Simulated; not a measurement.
# ZrTi (P1): convergence with k mesh

Aim: find how far k mesh must go before the results for ZrTi settle, at r2SCAN. This setting moves, with any that are tied to it; all else stays.

All numbers are computed with an electronic-structure code; they aren't measurements. Logs are shortened: lines on timing, memory, paths and dates and some standing lists are left out, and cuts for length are marked.

## (1) The cell of the first run

The typed cell holds 2 atoms: a = 3.109 Å, b = 3.109 Å, c = 4.920 Å, α = 90.00°, β = 90.00°, γ = 120.00°.

The cell comes from a database or a generator and needn't be the stable form of this composition.

The cell isn't the ideal one: atoms moved at random, drawn with an rms of 0.05 Å.

## (2) With k mesh 3 × 3 × 2

input.yaml reads:

```yaml
crystal:
  lattice:
    - [3.1089941869, 0.0, 0.0]
    - [-1.5544970934, 2.6924679461, 0.0]
    - [0.0, 0.0, 4.920467]
  atoms:
    - { symbol: Zr, position: [-0.001324, 0.004204, -0.005757] }
    - { symbol: Ti, position: [0.337293, 0.662212, 0.500047] }
hamiltonian:
  xc: r2scan
  pseudopotentials: { kind: nc, accuracy: stringent }
kpoints:
  mp_grid: { grid: [3, 3, 2] }
scf:
  occupations: { method: fermi_dirac, width: 0.1 }
output:
  forces: true
  stress: true
  eigenvalues: true
```

Potentials or basis: PseudoDojo stringent (PBE files).

The run is started by

```
> dft run input.yaml --threads 2 --pin off --max-ram 5632MiB --backend cpu --events-out ev --progress --plain --runs-dir out
```

It took 7.8 s on 2 threads of Arm Neoverse V2, shared host; peak memory 0.51 GiB.

What came out:

| Item | Value |
| --- | --- |
| Free energy | -3013.1824 eV |
| Pressure | -2.6 GPa |
| Largest force | 0.139 eV/Å |
| Band gap on the k mesh | none (metal or under the smearing width) |

## (3) With k mesh 4 × 4 × 2

input.yaml: that of step 2 with these lines changed.

```diff
@@ -12,3 +12,3 @@
 kpoints:
-  mp_grid: { grid: [3, 3, 2] }
+  mp_grid: { grid: [4, 4, 2] }
 scf:
```

Potentials or basis: PseudoDojo stringent (PBE files).

The run is started by

```
> dft run input.yaml --threads 2 --pin off --max-ram 5632MiB --backend cpu --events-out ev --progress --plain --runs-dir out
```

Wall time 8.4 s (2 threads of Arm Neoverse V2, shared host); peak memory 0.54 GiB.

What came out:

```
Free energy            : -3013.0497 eV
Pressure               : -1.0 GPa
Largest force          : 0.156 eV/Å
Band gap on the k mesh : none (metal or under the smearing width)
```

## (4) With k mesh 5 × 5 × 3

input.yaml: that of step 3 with these lines changed.

```diff
@@ -12,3 +12,3 @@
 kpoints:
-  mp_grid: { grid: [4, 4, 2] }
+  mp_grid: { grid: [5, 5, 3] }
 scf:
```

The run is started by

```
> dft run input.yaml --threads 2 --pin off --max-ram 5632MiB --backend cpu --events-out ev --progress --plain --runs-dir out
```

It took 14 s on 2 threads of Arm Neoverse V2, shared host; peak memory 0.58 GiB.

Results:

| Property | Result |
| --- | --- |
| Free energy | -3013.0867 eV |
| Pressure | -0.9 GPa |
| Largest force | 0.112 eV/Å |
| Band gap on the k mesh | none (metal or under the smearing width) |

## (5) With k mesh 6 × 6 × 3

input.yaml: that of step 4 with these lines changed.

```diff
@@ -12,3 +12,3 @@
 kpoints:
-  mp_grid: { grid: [5, 5, 3] }
+  mp_grid: { grid: [6, 6, 3] }
 scf:
```

The run is started by

```
> dft run input.yaml --threads 2 --pin off --max-ram 5632MiB --backend cpu --events-out ev --progress --plain --runs-dir out
```

Wall time 17 s (2 threads of Arm Neoverse V2, shared host); peak memory 0.61 GiB.

Results:

```yaml
Free_energy: -3013.0610 eV
Pressure: -0.4 GPa
Largest_force: 0.095 eV/Å
Band_gap_on_the_k_mesh: none (metal or under the smearing width)
```

## (6) With k mesh 7 × 7 × 4

input.yaml: that of step 5 with these lines changed.

```diff
@@ -12,3 +12,3 @@
 kpoints:
-  mp_grid: { grid: [6, 6, 3] }
+  mp_grid: { grid: [7, 7, 4] }
 scf:
```

Potentials or basis: PseudoDojo stringent (PBE files).

The run is started by

```
> dft run input.yaml --threads 2 --pin off --max-ram 5632MiB --backend cpu --events-out ev --progress --plain --runs-dir out
```

Run time: 29 s. Hardware: 2 threads of Arm Neoverse V2, shared host; peak memory 0.67 GiB.

It converged, with:

```
Free energy            : -3013.0855 eV
Pressure               : -0.8 GPa
Largest force          : 0.105 eV/Å
Band gap on the k mesh : none (metal or under the smearing width)
```

## (7) With k mesh 9 × 9 × 5

input.yaml: that of step 6 with these lines changed.

```diff
@@ -12,3 +12,3 @@
 kpoints:
-  mp_grid: { grid: [7, 7, 4] }
+  mp_grid: { grid: [9, 9, 5] }
 scf:
```

The run is started by

```
> dft run input.yaml --threads 2 --pin off --max-ram 5632MiB --backend cpu --events-out ev --progress --plain --runs-dir out
```

It took 52 s on 2 threads of Arm Neoverse V2, shared host; peak memory 0.85 GiB.

Results (log left out):

* Free energy: -3013.0830 eV
* Pressure: -0.9 GPa
* Largest force: 0.105 eV/Å
* Band gap on the k mesh: none (metal or under the smearing width)

## (8) With k mesh 11 × 11 × 6

input.yaml: that of step 7 with these lines changed.

```diff
@@ -12,3 +12,3 @@
 kpoints:
-  mp_grid: { grid: [9, 9, 5] }
+  mp_grid: { grid: [11, 11, 6] }
 scf:
```

The run is started by

```
> dft run input.yaml --threads 2 --pin off --max-ram 5632MiB --backend cpu --events-out ev --progress --plain --runs-dir out
```

Run time: 83 s. Hardware: 2 threads of Arm Neoverse V2, shared host; peak memory 1.1 GiB.

The run converged. Its results:

| Property | Result |
| --- | --- |
| Free energy | -3013.0843 eV |
| Pressure | -0.9 GPa |
| Largest force | 0.104 eV/Å |
| Band gap on the k mesh | none (metal or under the smearing width) |

## (9) With k mesh 13 × 13 × 8

input.yaml: that of step 8 with these lines changed.

```diff
@@ -12,3 +12,3 @@
 kpoints:
-  mp_grid: { grid: [11, 11, 6] }
+  mp_grid: { grid: [13, 13, 8] }
 scf:
```

Potentials or basis: PseudoDojo stringent (PBE files).

The run is started by

```
> dft run input.yaml --threads 2 --pin off --max-ram 5632MiB --backend cpu --events-out ev --progress --plain --runs-dir out
```

It took 2.5 min on 2 threads of Arm Neoverse V2, shared host; peak memory 1.6 GiB.

It converged, with:

| Property | Result |
| --- | --- |
| Free energy | -3013.0833 eV |
| Pressure | -0.8 GPa |
| Largest force | 0.103 eV/Å |
| Band gap on the k mesh | none (metal or under the smearing width) |

## (10) With k mesh 16 × 16 × 9

input.yaml: that of step 9 with these lines changed.

```diff
@@ -12,3 +12,3 @@
 kpoints:
-  mp_grid: { grid: [13, 13, 8] }
+  mp_grid: { grid: [16, 16, 9] }
 scf:
```

Potentials or basis: PseudoDojo stringent (PBE files).

The run is started by

```
> dft run input.yaml --threads 2 --pin off --max-ram 5632MiB --backend cpu --events-out ev --progress --plain --runs-dir out
```

Log:

```text
Warning: The stringent table, which hamiltonian.pseudopotentials names, holds the potential of the library's standard table for Zr, Ti (one content_sha256, or a second file that the publisher made of the same generator input, which states another). The run takes no other species from the library, so that hamiltonian.pseudopotentials.accuracy: standard would change no potential of it. The deck needs no change, but a comparison with a run at hamiltonian.pseudopotentials.accuracy: standard does not test the potential of Zr, Ti. With hamiltonian.pseudopotentials.accuracy and source left out a run reads another potential of Zr, Ti, from this project's own files. To test it, run on another potential, such as that of hamiltonian.pseudopotentials: {kind: paw}
Warning: hamiltonian.xc reads the kinetic-energy density τ on the library's norm-conserving files, and those of Zr, Ti were made for PBE. This build holds files of Zr, Ti that were made for r²SCAN, which a deck under this functional can read where it names no table (hamiltonian.pseudopotentials.accuracy or source), types no xc_functional and has no exact exchange, max_exx_coeff or level of output.embedding that keeps them out. To compare such runs, type hamiltonian.pseudopotentials: {kind: paw, frozen_core: stored} on both or, where PAW refuses one, {kind: nc, accuracy: standard}
Warning: RAYON_NUM_THREADS=2 ignored (pool sized by the plan → 2); use --threads N
Engine: dft, aarch64-unknown-linux-gnu
Pseudopotentials: kind: nc
Pseudopotential: Zr, nc, valence charge 12, recommended cutoff 897.975746 eV (normal), Zr.nc.paw (PseudoDojo's, or run here from an input of PseudoDojo's; its table is named by hamiltonian.pseudopotentials.accuracy)
Pseudopotential: Ti, nc, valence charge 12, recommended cutoff 1142.878222 eV (normal), Ti.nc.paw (PseudoDojo's, or run here from an input of PseudoDojo's; its table is named by hamiltonian.pseudopotentials.accuracy)
Functional definition: r2SCAN
  parameter k0 = 0.174
  parameter k1 = 0.065
  parameter a1 = 4.9479
  exchange = r2scan_x(k0 = k0, k1 = k1, a1 = a1)
  correlation = r2scan_c
Crystal: 2 atoms, lattice volume = 41.189 Å³
Basis set: ecut = 1142.878222 eV, 3597 PW (Γ), exchange–correlation on 144×144×240 points (64 copies of the dense FFT grid, shifted against one another)
Bands: 16, of which v1, the nominal top of the filled ones, is band 12 counted from 1 (11 counted from 0)
Symmetry: 1 space group operations
Space group: P1 (ITA 1), of the structure as read, at distance tolerance 3.5e-5 Å
k-points: 1154 of 2304 (time reversal used)
Non-local potential: Zr, projectors of the file, l = 0: 2, l = 1: 2, l = 2: 2
Non-local potential: Ti, projectors of the file, l = 0: 2, l = 1: 2, l = 2: 2
Initial density: superposition of atomic densities (chi_scale 0.1, normalization cell, long waves kept (reshape's long-wave potential 0.00 eV rms))
Initial wavefunctions: pseudopotential atomic-orbital guess
Functional: x = r2scan, c = r2scan; τ floored in thin density (d = 2e-4 eV/Å³)
SCF iter   1: F=—  HF=-3014.071725 eV  |F-HF|=—  |Δ(HF+E_count)|=         —  Δρ=9.75e-2  dr2=9.33e0  dr2_τ=5.04e0  ethr=3.10e-3  ⟨swp⟩=5.3  Hψ=83363  notcnv=0
preconditioner: auto → none  [metal: Δε(μ)=0.001 eV  Ē_g=3.662 eV  σ=0.100 eV  W_gap=0.00  n_scr=8 (ndim 8)  ℏωp=16.4 eV  f_vac=0.000  D(μ)=1.81/eV (n_scr^D=22)  sad-step TF]
SCF iter   2: F=—  HF=-3013.189682 eV  |F-HF|=—  |Δ(HF+E_count)|=   8.82e-1  Δρ=4.62e-2  dr2=1.78e0  dr2_τ=6.50e0  ethr=3.10e-3  ⟨swp⟩=3.0  Hψ=49624  notcnv=0
SCF iter   3: F=—  HF=-3013.131100 eV  |F-HF|=—  |Δ(HF+E_count)|=   5.86e-2  Δρ=2.42e-2  dr2=6.13e-1  dr2_τ=2.17e-1  ethr=3.10e-3  ⟨swp⟩=2.7  Hψ=34703  notcnv=0
SCF iter   4: F=—  HF=-3013.083045 eV  |F-HF|=—  |Δ(HF+E_count)|=   4.81e-2  Δρ=6.47e-3  dr2=1.74e-2  dr2_τ=3.77e-2  ethr=2.55e-3  ⟨swp⟩=2.1  Hψ=28112  notcnv=0
SCF iter   5: F=—  HF=-3013.084328 eV  |F-HF|=—  |Δ(HF+E_count)|=   1.28e-3  Δρ=4.01e-3  dr2=1.07e-2  dr2_τ=4.25e-3  ethr=7.24e-5  ⟨swp⟩=2.7  Hψ=34559  notcnv=0
SCF iter   6: F=—  HF=-3013.083665 eV  |F-HF|=—  |Δ(HF+E_count)|=   6.63e-4  Δρ=1.18e-3  dr2=3.92e-4  dr2_τ=8.77e-5  ethr=4.47e-5  ⟨swp⟩=1.6  Hψ=20025  notcnv=0
SCF iter   7: F=—  HF=-3013.083740 eV  |F-HF|=—  |Δ(HF+E_count)|=   7.53e-5  Δρ=2.54e-4  dr2=3.12e-5  dr2_τ=5.75e-5  ethr=1.63e-6  ⟨swp⟩=2.2  Hψ=26881  notcnv=0
SCF iter   8: F=—  HF=-3013.083661 eV  |F-HF|=—  |Δ(HF+E_count)|=   7.86e-5  Δρ=1.01e-4  dr2=6.67e-6  dr2_τ=6.60e-6  ethr=1.30e-7  ⟨swp⟩=2.4  Hψ=31136  notcnv=0
SCF iter   9: F=—  HF=-3013.083661 eV  |F-HF|=—  |Δ(HF+E_count)|=   2.59e-7  Δρ=2.24e-5  dr2=1.36e-7  dr2_τ=6.78e-7  ethr=2.78e-8  ⟨swp⟩=2.0  Hψ=20871  notcnv=0
SCF iter  10: F=-3013.083661 eV  HF=-3013.083661 eV  |F-HF|=1.72e-8  |Δ(HF+E_count)|=   3.06e-9  Δρ=9.40e-6  dr2=3.10e-8  dr2_τ=7.19e-9  ethr=4.17e-10  ⟨swp⟩=5.9  Hψ=85139  notcnv=0
SCF 1 converged in 10 iterations: F = -3013.083661 eV  dr2 = 3.10e-8
SCF converged after 10 iterations
Free energy (F): -3013.083661 eV
Harris-Foulkes:  -3013.083661 eV  (|F-HF|=1.72e-8)
Internal energy: -3013.019419 eV  (E = F + TS)
E sigma→0 (E₀):  -3013.051540 eV
Entropy (-TS):   -0.064242 eV (-32.121 meV/atom)
Fermi energy:    13.575426 eV
--- Per-component energies (eV) ---
  E_band       = -285.204687
  E_kinetic    = 1026.438679
  E_local      = -2020.404320  (includes V_loc(G=0)·N_el)
  E_nonlocal   = 167.229008
  E_hartree    = 528.330797
  E_xc         = -530.340899
  E_vxc        = -550.634649  (∫ρ·V_xc dr)
  E_vtau       = 35.499035  (kinetic-family band-sum trace: ∫τ·v_τ [+ j·A + Jᵃ·Aᵃ] dr)
  E_ewald      = -2184.272685
  E_smearing   = -0.064242  (= −TS)
  E_closure    = 0.000000  (closes the sum)
  Σ components = -3013.083661   (vs F -3013.083661, Δ=0.00e0)
--- Forces (eV/Å), atoms counted from 1 ---
  atom   1  Zr     0.03947552    -0.03114957     0.09100879
  atom   2  Ti    -0.03947862     0.03115242    -0.09101723
  max |Σ_I F_I| component: 8.43e-6 eV/Å
--- Stress (GPa, compression-positive) ---
       -1.069643       0.344935       0.017105
        0.344935      -0.525233      -0.014015
        0.017105      -0.014015      -0.999170
  P = ⅓ Tr σ = -0.8647 GPa (-8.647 kbar)
--- Band table (eV; the first three rows and the last of 1154) ---
  k-point 0: bands = ["-46.6405", "-36.7620", "-21.5342", "-21.2886", "-21.2871", "-14.1022", "-13.5339", "-13.5315", "7.2653", "10.5844", "14.3707", "14.4642", "14.4919", "14.6651", "15.2261", "15.2536"]
  k-point 1: bands = ["-46.6405", "-36.7621", "-21.5323", "-21.2885", "-21.2871", "-14.1069", "-13.5340", "-13.5316", "7.3749", "10.5496", "14.1925", "14.4214", "14.4482", "14.5987", "15.0747", "15.1051"]
  k-point 2: bands = ["-46.6404", "-36.7625", "-21.5275", "-21.2884", "-21.2871", "-14.1191", "-13.5342", "-13.5317", "7.6943", "10.4018", "13.8276", "14.3499", "14.3665", "14.4008", "14.8590", "14.9053"]
  k-point 1153: bands = ["-46.6056", "-36.6203", "-21.5571", "-21.4848", "-21.3514", "-14.5270", "-13.9590", "-13.7651", "10.5738", "10.8517", "12.5988", "12.8174", "14.4475", "15.1493", "15.5510", "16.3555"]
```

Wall time 4.2 min (2 threads of Arm Neoverse V2, shared host); peak memory 2.5 GiB.

Results:

| Item | Value |
| --- | --- |
| Free energy | -3013.0837 eV |
| Pressure | -0.9 GPa |
| Largest force | 0.104 eV/Å |
| Band gap on the k mesh | none (metal or under the smearing width) |

## (11) The series at a glance

| k mesh | energy less the tightest run, at zero smearing (meV/atom) | pressure (GPa) | largest force (eV/Å) | SCF cycles | CPU time (s) | peak memory (GiB) |
| --- | --- | --- | --- | --- | --- | --- |
| 3 × 3 × 2 | -52.28 | -2.61 | 0.139 | 12 | 15 | 0.51 |
| 4 × 4 × 2 | 15.26 | -1.02 | 0.156 | 10 | 17 | 0.54 |
| 5 × 5 × 3 | 1.27 | -0.88 | 0.112 | 11 | 27 | 0.58 |
| 6 × 6 × 3 | 16.71 | -0.35 | 0.095 | 10 | 34 | 0.61 |
| 7 × 7 × 4 | -0.63 | -0.80 | 0.105 | 11 | 59 | 0.67 |
| 9 × 9 × 5 | -0.09 | -0.91 | 0.105 | 10 | 100 | 0.85 |
| 11 × 11 × 6 | -0.32 | -0.85 | 0.104 | 10 | 170 | 1.1 |
| 13 × 13 × 8 | 0.33 | -0.85 | 0.103 | 10 | 300 | 1.6 |
| 16 × 16 × 9 | 0.00 | -0.86 | 0.104 | 10 | 510 | 2.5 |

Against the tightest run, the energy stays within 1 meV/atom from 7 × 7 × 4 on; the pressure stays within 0.1 GPa from 7 × 7 × 4 on; the largest force stays within 0.005 eV/Å from 7 × 7 × 4 on. Meshes of other sizes hit other points, so gaps and Fermi surfaces needn't settle smoothly. The tightest run that finished is the yardstick and may itself not be fully converged.

Caveats: the meta-GGA runs on potentials made for a GGA; the potentials were made for another functional, which shifts forces and pressure.
